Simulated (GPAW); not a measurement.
# ZrC (Fm-3m) in GPAW: equation of state with r2SCAN

Aim: the equation of state of ZrC with r2SCAN.

Program: GPAW 26.7.0. These are calculated values, not measurements. Logs are shortened: lines on timing, memory, paths and dates and some standing lists are left out, and cuts for length are marked. The log counts tension as positive stress, the text compression.

### Step 1. The structure

Symmetry: Fm-3m, No. 225, cubic system. Conventional cell: a = 4.730 Å, b = 4.730 Å, c = 4.730 Å, α = 90.00°, β = 90.00°, γ = 90.00°. Around Zr (site symmetry m-3m) lie 6 C at 2.37 Å. Around C (site symmetry m-3m) lie 6 Zr at 2.37 Å.

### Step 2. Equation of state, r2SCAN

run.py reads:

```python
from ase import Atoms
from ase.eos import EquationOfState
from ase.io import Trajectory
from ase.units import GPa
from gpaw import GPAW, PW

atoms = Atoms(['Zr', 'C'],
              cell=[[0.0, 2.365, 2.365],
                    [2.365, 0.0, 2.365],
                    [2.365, 2.365, 0.0]],
              scaled_positions=[[0.5, 0.5, 0.5],
                                [0.0, 0.0, 0.0]],
              pbc=True)

traj = Trajectory('eos.traj', 'w')
volumes, energies = [], []
for x in [0.94, 0.96, 0.98, 1.0, 1.02, 1.04, 1.06]:
    a = atoms.copy()
    a.set_cell(atoms.cell * x**(1 / 3), scale_atoms=True)
    calc = GPAW(mode=PW(800),
                xc='MGGA_X_R2SCAN+MGGA_C_R2SCAN',
                kpts={'size': (10, 10, 10), 'gamma': True},
                occupations={'name': 'fermi-dirac', 'width': 0.05},
                nbands=18,
                convergence={'density': 1e-05, 'energy': 1e-05},
                maxiter=150,
                txt=f'eos-{x:.2f}.txt')
    a.calc = calc
    energies.append(a.get_potential_energy(force_consistent=True))
    volumes.append(a.get_volume())
    p = -a.get_stress()[:3].mean() / GPa
    calc.write(f'eos-{x:.2f}.gpw')
    traj.write(a)
    print(f'{x:.2f} {volumes[-1]:10.4f} A^3 {energies[-1]:14.6f} eV {p:9.3f} GPa', flush=True)

v0, e0, B = EquationOfState(volumes, energies, eos='birchmurnaghan').fit()
print(f'V0 = {v0:.4f} A^3, E0 = {e0:.6f} eV, B0 = {B / GPa:.2f} GPa')
```

Potentials or basis: GPAW PAW data sets (gpaw-data 1.2.1), pw.

Started as:

```sh
OMP_NUM_THREADS=1 python run.py
```

Log:

```text
__  _  _
 | _ |_)|_||  |
 |__||  | ||/\| - 26.7.0

Input parameters:
  mode=PW(ecut=800.0),
  convergence={'density': 1e-05, 'energy': 1e-05},
  kpts=MonkhorstPack(size=(10, 10, 10), gamma=True),
  maxiter=150,
  nbands=18,
  occupations=Occupations(name='fermi-dirac', width=0.05),
  xc=XC(name='MGGA_X_R2SCAN+MGGA_C_R2SCAN')

Diagonalizing LCAO Hamiltonian
Converting LCAO to pw mode

               Zr

       C

Atoms  # Å, Bohr magnetons
|   | symbol |        x |        y |        z |    initial magnetic moments |
|---|--------|----------|----------|----------|-----------------------------|
| 0 |     Zr | 2.316721 | 2.316721 | 2.316721 | ( 0.0000,  0.0000,  0.0000) |
| 1 |      C | 0.000000 | 0.000000 | 0.000000 | ( 0.0000,  0.0000,  0.0000) |

Unit cell  # Å
| periodic |        x |        y |        z |  lengths |    angles |
|----------|----------|----------|----------|----------|-----------|
|      yes | 0.000000 | 2.316721 | 2.316721 | 3.276338 | 60.000000 |
|      yes | 2.316721 | 0.000000 | 2.316721 | 3.276338 | 60.000000 |
|      yes | 2.316721 | 2.316721 | 0.000000 | 3.276338 | 60.000000 |

Number of symmetries: 48
Symmetry operations  # r_c * U_cc + t_c -> r_c
|    | kind |            matrix            |
|----|------|------------------------------|
|  0 |  σ   |  1, 0, 0,  1, 0,-1,  1,-1, 0 |
|  1 |  C2  |  1, 0, 0,  1,-1, 0,  1, 0,-1 |
|  2 |  E   |  1, 0, 0,  0, 1, 0,  0, 0, 1 |
|  3 |  σ   |  1, 0, 0,  0, 0, 1,  0, 1, 0 |
|  4 |  C4  |  1, 0,-1,  1, 0, 0,  1,-1, 0 |
|  5 |  S6  |  1, 0,-1,  1,-1, 0,  1, 0, 0 |
|  6 |  σ   |  1, 0,-1,  0, 1,-1,  0, 0,-1 |
|  7 |  C3  |  1, 0,-1,  0, 0,-1,  0, 1,-1 |
|  8 |  S6  |  1,-1, 0,  1, 0, 0,  1, 0,-1 |
|  9 |  C4  |  1,-1, 0,  1, 0,-1,  1, 0, 0 |
| 10 |  C3  |  1,-1, 0,  0,-1, 1,  0,-1, 0 |
| 11 |  σ   |  1,-1, 0,  0,-1, 0,  0,-1, 1 |
| 12 |  σ   |  0, 1, 0,  1, 0, 0,  0, 0, 1 |
| 13 |  C4  |  0, 1, 0,  0, 1,-1, -1, 1, 0 |
| 14 |  C3  |  0, 1, 0,  0, 0, 1,  1, 0, 0 |
| 15 |  S6  |  0, 1, 0, -1, 1, 0,  0, 1,-1 |
| 16 |  C2  |  0, 1,-1,  1, 0,-1,  0, 0,-1 |
| 17 |  σ   |  0, 1,-1,  0, 1, 0, -1, 1, 0 |
| 18 |  S4  |  0, 1,-1,  0, 0,-1,  1, 0,-1 |
| 19 |  C4  |  0, 1,-1, -1, 1, 0,  0, 1, 0 |
| 20 |  C3  |  0, 0, 1,  1, 0, 0,  0, 1, 0 |
| 21 |  σ   |  0, 0, 1,  0, 1, 0,  1, 0, 0 |
| 22 |  S6  |  0, 0, 1,  0,-1, 1, -1, 0, 1 |
| 23 |  C4  |  0, 0, 1, -1, 0, 1,  0,-1, 1 |
| 24 |  S4  |  0, 0,-1,  1, 0,-1,  0, 1,-1 |
| 25 |  C3  |  0, 0,-1,  0, 1,-1,  1, 0,-1 |
| 26 |  C2  |  0, 0,-1,  0,-1, 0, -1, 0, 0 |
| 27 |  S6  |  0, 0,-1, -1, 0, 0,  0,-1, 0 |
| 28 |  S4  |  0,-1, 1,  1,-1, 0,  0,-1, 0 |
| 29 |  C4  |  0,-1, 1,  0, 0, 1, -1, 0, 1 |
| 30 |  C2  |  0,-1, 1,  0,-1, 0,  1,-1, 0 |
| 31 |  σ   |  0,-1, 1, -1, 0, 1,  0, 0, 1 |
| 32 |  C3  |  0,-1, 0,  1,-1, 0,  0,-1, 1 |
| 33 |  S6  |  0,-1, 0,  0, 0,-1, -1, 0, 0 |
| 34 |  S4  |  0,-1, 0,  0,-1, 1,  1,-1, 0 |
| 35 |  C2  |  0,-1, 0, -1, 0, 0,  0, 0,-1 |
| 36 |  C2  | -1, 1, 0,  0, 1, 0,  0, 1,-1 |
| 37 |  S6  | -1, 1, 0,  0, 1,-1,  0, 1, 0 |
| 38 |  S4  | -1, 1, 0, -1, 0, 1, -1, 0, 0 |
| 39 |  C3  | -1, 1, 0, -1, 0, 0, -1, 0, 1 |
| 40 |  S6  | -1, 0, 1,  0, 0, 1,  0,-1, 1 |
| 41 |  C2  | -1, 0, 1,  0,-1, 1,  0, 0, 1 |
| 42 |  C3  | -1, 0, 1, -1, 1, 0, -1, 0, 0 |
| 43 |  S4  | -1, 0, 1, -1, 0, 0, -1, 1, 0 |
| 44 |  C2  | -1, 0, 0,  0, 0,-1,  0,-1, 0 |
| 45 |  i   | -1, 0, 0,  0,-1, 0,  0, 0,-1 |
| 46 |  σ   | -1, 0, 0, -1, 1, 0, -1, 0, 1 |
| 47 |  C2  | -1, 0, 0, -1, 0, 1, -1, 1, 0 |

BZ-sampling:
  Number of BZ points: 1000
  Number of IBZ points: 47

  Monkhorst-Pack size: [10, 10, 10]
  Monkhorst-Pack shift: [0.05, 0.05, 0.05]

K-points  # in reciprocal-cell coordinates
|     |                                coordinates |     weight |
|-----|--------------------------------------------|------------|
|   0 | (  0.00000000,   0.00000000,   0.00000000) | 0.00100000 |
|   1 | (  0.10000000,   0.10000000,   0.00000000) | 0.00600000 |
|   2 | (  0.10000000,   0.10000000,   0.10000000) | 0.00800000 |
|   3 | (  0.20000000,   0.10000000,   0.10000000) | 0.01200000 |
|   4 | (  0.20000000,   0.20000000,   0.00000000) | 0.00600000 |
|   5 | (  0.20000000,   0.20000000,   0.10000000) | 0.02400000 |
|   6 | (  0.20000000,   0.20000000,   0.20000000) | 0.00800000 |
|   7 | (  0.30000000,   0.20000000,   0.10000000) | 0.02400000 |
|   8 | (  0.30000000,   0.20000000,   0.20000000) | 0.02400000 |
|   9 | (  0.30000000,   0.30000000,   0.00000000) | 0.00600000 |
| ... |                                            |            |
|  46 | (  0.50000000,   0.50000000,   0.50000000) | 0.00400000 |

Plane wave coefficients: 1298
Cutoff: 800.0 eV

Spin-components: 1 (collinear spins)
Bands:           18
Projectors:      11
Spin-degeneracy: 2
Datatype:        complex128

Parallelization:
  kpt:    1
  domain: 1
  band:   1

Density:
  Valence electrons: 16.0
  Components: 1
  Grid points: [24 24 24]
  Charge: 0.0  # |e|

Potential:
  Grid points: [24 24 24]

species:
  Zr:
    name:    Zirconium
    Z:       40.0
    valence: 12
    core:    28
    charge:  0.0  # [|e|]
    compensation charges:
      type: gauss
      rc: 0.40  # [Å]
      lmax: 2
    cutoffs:
      filter: 2.39  # [Å]
      core: 1.59  # [Å]
    projectors
    | kind |    occ | energy [eV] | rcut [Å] |
    |------|--------|-------------|----------|
    |   4s |  2.000 |     -54.478 |    1.323 |
    |   5s |  2.000 |      -4.438 |    1.323 |
    |   4p |  6.000 |     -32.467 |    1.334 |
    |   5p |  0.000 |      -1.470 |    1.334 |
    |   4d |  2.000 |      -3.600 |    1.244 |
    |    d |        |      23.611 |    1.244 |

    Using partial waves for Zr as LCAO basis

  C:
    name:    Carbon
    Z:       6.0
    valence: 4
    core:    2
    charge:  0.0  # [|e|]
    compensation charges:
      type: gauss
      rc: 0.20  # [Å]
      lmax: 2
    cutoffs:
      filter: 1.14  # [Å]
      core: 1.14  # [Å]
    projectors
    | kind |    occ | energy [eV] | rcut [Å] |
    |------|--------|-------------|----------|
    |   2s |  2.000 |     -13.751 |    0.635 |
    |   2p |  2.000 |      -5.284 |    0.635 |
    |    s |        |      13.461 |    0.635 |
    |    p |        |      21.927 |    0.635 |
    |    d |        |       0.000 |    0.635 |

    Using partial waves for C as LCAO basis

Reference energy: -98921.199351  # eV

eigensolver:
  PPCG
  Converge bands: occupied
  niter=2

density mixing:
  MSR1-Mixer
  Pratt-step length: 0.05
  Maximum mixing coefficient: 0.75
  Old densities: 10
  SVD Regularization: 0.005
  Good broyden scale: 1.0
  Trust region scale: 1.0
  Backstep threshold: 4.0
  History deletion threshold: 6.0
  Fourier metric: weight=20.0, sigma=0.015

occupation numbers:
  Fermi-Dirac:
    width: 0.0500  # eV

poisson solver:
  ecut: 6400.0  # eV

xc functional:
  name: MGGA_X_R2SCAN+MGGA_C_R2SCAN with 2 nearest neighbor stencil

convergence criteria:
- Maximum integral of absolute [dens]ity change: 1e-05 electrons / valence electron
- Maximum [total energy] change in last 3 cyles: 1e-05 eV / valence electron
- Maximum integral of absolute [eigenst]ate change: 4e-08 eV^2 / valence electron
maximum number of iterations: 150

SCF iterations
|iter     | |      energy | eigst |  dens |
|---------|-|-------------|-------|-------|
|iter:   1| |  -36.284266 | +0.12 |       |
|iter:   2| |  -31.706264 | -1.08 | -0.84 |
|iter:   3| |  -31.333523 | -0.60 | -0.87 |
|iter:   4| |  -30.602964 | -1.37 | -1.08 |
|iter:   5| |  -30.612501 | -2.50 | -1.79 |
|iter:   6| |  -30.611736 | -3.58 | -2.50 |
|iter:   7| |  -30.611767 | -5.03 | -3.12 |
|iter:   8| |  -30.611769c| -6.17 | -3.95 |
|iter:   9| |  -30.611770c| -6.89 | -4.39 |
|iter:  10| |  -30.611770c| -8.04c| -5.21c|

Converged in 10 steps
Energy contributions relative to reference atoms: (reference = -98921.199351)

Energy contributions:
  Kinetic:          15.483179
  Coulomb:         -16.354610
  Zero:              0.355459
  External:          0.000000
  Xc:              -30.094783
  Entropy:          -0.002028
  Spinorbit:         0.000000
  ----------------------------
  Free energy:     -30.612784
  Extrapolated:    -30.611770

dipole moment: (-9.219225, -9.219225, -9.219225)  # |e|*Ang

Fermi level: 11.059
Eigenvalues  # (at kpt = [0.000, 0.000, 0.000])
| band index |      eig [eV] | occ [0-2] |
|------------|---------------|-----------|
|          0 |       -38.597 |     2.000 |
|          1 |       -15.583 |     2.000 |
|          2 |       -15.583 |     2.000 |
|          3 |       -15.583 |     2.000 |
|          4 |        -1.140 |     2.000 |
|          5 |        11.981 |     0.000 |
|          6 |        11.981 |     0.000 |
|          7 |        11.981 |     0.000 |
|          8 |        12.381 |     0.000 |
|          9 |        12.381 |     0.000 |
|         10 |        12.381 |     0.000 |
|         11 |        14.104 |     0.000 |
|         12 |        14.104 |     0.000 |
|        ... |               |           |
|         17 |        34.951 |     0.000 |

No gap
No difference between direct/indirect transitions

Stress tensor  # eV/Ang^3
|         x |         y |         z |
|-----------|-----------|-----------|
| -0.075717 |  0.000000 |  0.000000 |
|  0.000000 | -0.075717 | -0.000000 |
|  0.000000 | -0.000000 | -0.075717 |

# Writing to eos-0.94.gpw (mode='')
```

Wall time 11 min (1 thread of Arm Neoverse V1, shared host); peak memory 0.8 GiB.

What came out:

```
Equilibrium volume : 13.06 Å³/atom (rough: see the caveat)
Bulk modulus       : 229 GPa (rough)
```

Energy against volume, from the lowest point:
| volume (Å³/atom) | energy (meV/atom) |
| --- | --- |
| 12.434 | 22.64 |
| 12.699 | 6.93 |
| 12.963 | 0.00 |
| 13.228 | 1.03 |
| 13.493 | 9.22 |
| 13.757 | 23.94 |
| 14.022 | 44.53 |

Caveat: the PAW data sets were made with another functional, which shifts forces and pressure a little.
